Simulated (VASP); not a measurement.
# GaAs (P6_3mc) in VASP: notebook, part 2 of 2

VASP 6.6.1.

### 4 Single point, PBE

INCAR

```
SYSTEM = GaAs
ALGO     = Normal         ! electronic algorithm
EDIFF    = 1E-6           ! SCF threshold, eV
ENCUT    = 520            ! plane-wave cutoff, eV
GGA      = PE             ! functional
ISIF     = 2              ! what is computed and relaxed
ISMEAR   = 0              ! smearing method
LASPH    = .TRUE.         ! aspherical terms in the spheres
LCHARG   = .FALSE.        ! write CHGCAR
LREAL    = .FALSE.        ! projectors in reciprocal space
LWAVE    = .FALSE.        ! write WAVECAR
NELM     = 60             ! most SCF steps
PREC     = Accurate       ! precision mode
SIGMA    = 0.012          ! smearing width, eV
```

KPOINTS

```
k-points
0
G
  8 8 4
  0 0 0
```

POSCAR

```
GaAs
1.0
    3.9935904432      0.0000000000      0.0000000000
   -1.9967952216      3.4585507761      0.0000000000
    0.0000000000      0.0000000000      6.5861091900
As Ga
2 2
Direct
    0.6666666667      0.3333333333      0.8740159000
    0.3333333333      0.6666666667      0.3740159000
    0.6666666667      0.3333333333      0.4999841000
    0.3333333333      0.6666666667      0.9999841000
```

Potentials or basis: VASP PAW PBE potentials, release 64 (As, Ga_d).

Run with:

```
> cat potpaw_PBE.64/As/POTCAR potpaw_PBE.64/Ga_d/POTCAR > POTCAR
> mpirun -np 1 vasp_std > vasp.out
```

OUTCAR:

```text
SYSTEM = GaAs
   EDIFF = 1E-6
   ENCUT = 520
   GGA = PE
   ISIF = 2
   ISMEAR = 0
   LASPH = .TRUE.
   LREAL = .FALSE.
   NELM = 60
   PREC = Accurate

 ion  position               nearest neighbor table
   1  0.667  0.333  0.874-   4 2.45   4 2.45   4 2.45   3 2.46
   2  0.333  0.667  0.374-   3 2.45   3 2.45   3 2.45   4 2.46
   3  0.667  0.333  0.500-   2 2.45   2 2.45   2 2.45   1 2.46
   4  0.333  0.667  1.000-   1 2.45   1 2.45   1 2.45   2 2.46

  LATTYP: Found a hexagonal cell.
 ALAT       =     3.9935904432
 C/A-ratio  =     1.6491699096

  Lattice vectors:

 A1 = (   3.9935904432,   0.0000000000,   0.0000000000)
 A2 = (  -1.9967952216,   3.4585507761,   0.0000000000)
 A3 = (   0.0000000000,   0.0000000000,   6.5861091900)

Analysis of symmetry for initial positions (statically):
=====================================================================
 Subroutine PRICEL returns:
 Original cell was already a primitive cell.

 Routine SETGRP: Setting up the symmetry group for a
 hexagonal supercell.

 Subroutine GETGRP returns: Found 12 space group operations
 (whereof  6 operations were pure point group operations)
 out of a pool of 24 trial point group operations.

The static configuration has the point symmetry C_3v.
 The point group associated with its full space group is C_6v.

Analysis of symmetry for dynamics (positions and initial velocities):
=====================================================================
 Subroutine PRICEL returns:
 Original cell was already a primitive cell.

 Routine SETGRP: Setting up the symmetry group for a
 hexagonal supercell.

[... 126 lines left out ...]
   NUPDOWN=      -1.0000    fix difference up-down
   EMIN   =  10.00;   EMAX   =-10.00  energy-range for DOS
   EFERMI =   0.00;   METHOD = LEGACY
   ISMEAR =     0;   SIGMA  =   0.01  broadening in eV -4-tet -1-fermi 0-gaus
   EFERMI_NEDOS =   21; number of points for ismear=-14 and -15
   IALGO  =     38    algorithm
   IMIX   =      4    mixing-type and parameters
     AMIX     =   0.40;   BMIX     =  1.00
     AMIX_MAG =   1.60;   BMIX_MAG =  1.00
  volume/ion in A,a.u.               =      22.74       153.47
  Fermi-wavevector in a.u.,A,eV,Ry     =   1.201933  2.271323 19.655549  1.444642
  Thomas-Fermi vector in A             =   2.337728
   LORBIT       =      0    0 simple, 1 ext, 2 COOP (PROOUT), +10 PAW based schemes
   GGA     = PE    functional components
   LHFCALC =     F    Hartree Fock is set to
   AEXX    =    0.0000 exact exchange contribution
   IVDW    =     0    specifies the selected vdW correction
   LEPSILON=     F    determine dielectric tensor
   LRPA    =     F    only Hartree local field effects (RPA)
 non-spin polarized calculation
 Gauss-broadening in eV      SIGMA  =   0.01
  energy-cutoff  :      520.00
  volume of cell :       90.97
 maximum number of plane-waves:      2475
 NGX is ok and might be reduce to    30
   NGX = 15   NGY = 15   NGZ = 25

 number of electron      35.9999964 magnetization

 Free energy of the ion-electron system (eV)
  ---------------------------------------------------
  ext. energy  EPLUGINS =         0.00000000
  ---------------------------------------------------
  free energy    TOTEN  =       -16.46448187 eV

  energy without entropy =      -16.46448187  energy(sigma->0) =      -16.46448187

 E-fermi :   4.0747     XC(G=0):  -9.5526

 val. band max:        3.9659149354   @ k =   0.0000   0.0000   0.0000
 cond. band min:       4.4391879062   @ k =   0.0000   0.0000   0.0000
 fundamental gap:      0.4732729709
 Fermi energy:         4.0746978852

 k-point     1 :       0.0000    0.0000    0.0000
  band No.  band energies     occupation
      1     -11.0091      2.00000
      2     -10.9323      2.00000
      3     -10.9291      2.00000
      4     -10.9291      2.00000
      5     -10.9169      2.00000
      6     -10.9169      2.00000
[... 739 lines left out ...]
     21       8.7485      0.00000
     22       8.7485      0.00000

------------------------ aborting loop because EDIFF is reached ----------------------------------------

  FORCE on cell =-STRESS in cart. coord.  units (eV):
  Direction    XX          YY          ZZ          XY          YZ          ZX
  --------------------------------------------------------------------------------------
  -------------------------------------------------------------------------------------
  Total        1.6690004      1.6690004      1.6079675      0.0000000      0.0000000     -0.0000000
  in kB       29.3954708     29.3954708     28.3205204      0.0000000      0.0000000     -0.0000000
  external PRESSURE =      29.0371540 kB  Pullay stress =       0.0000000 kB

 VOLUME and BASIS-vectors are now :
 -----------------------------------------------------------------------------
  energy-cutoff  :      520.00
  volume of cell :       90.97
      direct lattice vectors                 reciprocal lattice vectors
     3.993590443  0.000000000  0.000000000     0.250401240  0.144569223  0.000000000
    -1.996795222  3.458550776  0.000000000     0.000000000  0.289138447  0.000000000
     0.000000000  0.000000000  6.586109190     0.000000000  0.000000000  0.151834713

 POSITION                                       TOTAL-FORCE (eV/Angst)
 -----------------------------------------------------------------------------------
      1.99680      1.15285      5.75636        -0.000000     -0.000000     -0.014775
     -0.00000      2.30570      2.46331        -0.000000      0.000000     -0.014775
      1.99680      1.15285      3.29295         0.000000      0.000000      0.014775
     -0.00000      2.30570      6.58600        -0.000000      0.000000      0.014775
 -----------------------------------------------------------------------------------
    total drift:                               -0.000000     -0.000000      0.000285

  FREE ENERGIE OF THE ION-ELECTRON SYSTEM (eV)
  ---------------------------------------------------
  free  energy   TOTEN  =       -16.4644818671 eV

  energy  without entropy=      -16.4644818671  energy(sigma->0) =      -16.46448187
```

stdout:

```text
POSCAR found type information on POSCAR AsGa
 POSCAR found :  2 types and       4 ions
 scaLAPACK will be used
 LDA part: xc-table for (Slater+PW92), standard interpolation
 POSCAR, INCAR and KPOINTS ok, starting setup
 FFT: planning ... GRIDC
 FFT: planning ... GRID_SOFT
 FFT: planning ... GRID
 WAVECAR not read
 entering main loop
```

It took 69 s on 1 thread of AMD EPYC 7R13 (Zen 3), shared host; peak memory 0.19 GiB.

Results:

```yaml
Free_energy: -16.4645 eV
Pressure: 2.9 GPa
Largest_force: 0.015 eV/Å
Band_gap_on_the_k_mesh: 0.47 eV, direct
```

Forces on the atoms (eV/Å):
```
As   0.000  0.000 -0.015
As   0.000  0.000 -0.015
Ga   0.000  0.000  0.015
Ga   0.000  0.000  0.015
```

Stress tensor (GPa, compression positive):
```
2.94 0.00 0.00
0.00 2.94 0.00
0.00 0.00 2.83
```

A k mesh can miss the band edges. A hybrid or GW would open this gap; PBE tends to underestimate it.

### 5 Single point, PBE

INCAR

```
SYSTEM = GaAs
ALGO = Normal
EDIFF = 1E-6
ENCUT = 520
GGA = PE
ISIF = 2
ISMEAR = 0
LASPH = .True.
LCHARG = .True.
LELF = .True.
LREAL = .False.
LVHAR = .True.
LWAVE = .False.
NELM = 60
PREC = Accurate
SIGMA = 0.02
```

KPOINTS

```
k-points
0
Gamma
  8 8 4
  0 0 0
```

POSCAR is that of step 4.

Run with:

```
> cat potpaw_PBE.64/As/POTCAR potpaw_PBE.64/Ga_d/POTCAR > POTCAR
> mpirun -np 1 vasp_std > vasp.out
```

Run time: 46 s. Hardware: 1 thread of Intel Xeon Platinum 8259CL at 2.50GHz (Skylake/Cascade Lake), shared host; peak memory 0.22 GiB.

Results (log left out):

```yaml
Free_energy: -16.4645 eV
Pressure: 2.9 GPa
Largest_force: 0.015 eV/Å
Band_gap_on_the_k_mesh: 0.47 eV, direct
```

Forces on the atoms (eV/Å):
```
As   0.000  0.000 -0.015
As   0.000  0.000 -0.015
Ga   0.000  0.000  0.015
Ga   0.000  0.000  0.015
```

Stress tensor (GPa, compression positive):
```
2.94 0.00 0.00
0.00 2.94 0.00
0.00 0.00 2.83
```

Levels at points of the mesh, in eV from the valence-band top:
| k point | band 14 | band 15 | band 16 | band 17 | band 18 | band 19 | band 20 | band 21 | band 22 |
| --- | --- | --- | --- | --- | --- | --- | --- | --- | --- |
| (0.00, 0.00, 0.00) | -1.25 | -1.25 | -0.18 | 0.00 | 0.00 | 0.47 | 0.71 | 3.48 | 3.48 |
| (0.50, 0.00, 0.00) | -5.84 | -4.11 | -2.72 | -2.42 | -1.22 | 1.32 | 2.29 | 3.79 | 4.55 |
| (0.00, 0.00, 0.50) | -4.26 | -0.71 | -0.71 | -0.71 | -0.71 | 1.43 | 1.43 | 4.29 | 4.29 |
| (0.50, 0.00, 0.50) | -6.73 | -2.21 | -2.21 | -2.09 | -2.09 | 1.28 | 1.28 | 2.92 | 2.92 |

### 6 Summary

```tsv
task	level	cell	cutoff (eV)	smearing	gap on the mesh (eV)	pressure (GPa)	relaxed volume (Å³/atom)	largest force (eV/Å)
relaxation of cell and atoms	vdW-DF	relaxed	600	fermi-dirac 0.05 eV	none	0.0	24.97	-
relaxation of cell and atoms	optPBE-vdW	relaxed	600	fermi-dirac 0.05 eV	none	0.0	24.08	-
single point	PBE	as given	520	gaussian 0.012 eV	0.47	2.9	-	0.01
single point	PBE	as given	520	gaussian 0.02 eV	0.47	2.9	-	0.01
```

Alike in all rows: potentials or basis VASP PAW PBE potentials, release 64 (As, Ga_d); no spin polarisation; k mesh 8 × 8 × 4.

Caveats: the PAW data sets were made with another functional, which shifts forces and pressure a little (some runs); this crystal is a semiconductor, whose small gap the functional closes, so the metal is an error of the method (some runs).

Total energies depend on the potentials used, so only differences within one code and one set of settings carry meaning.
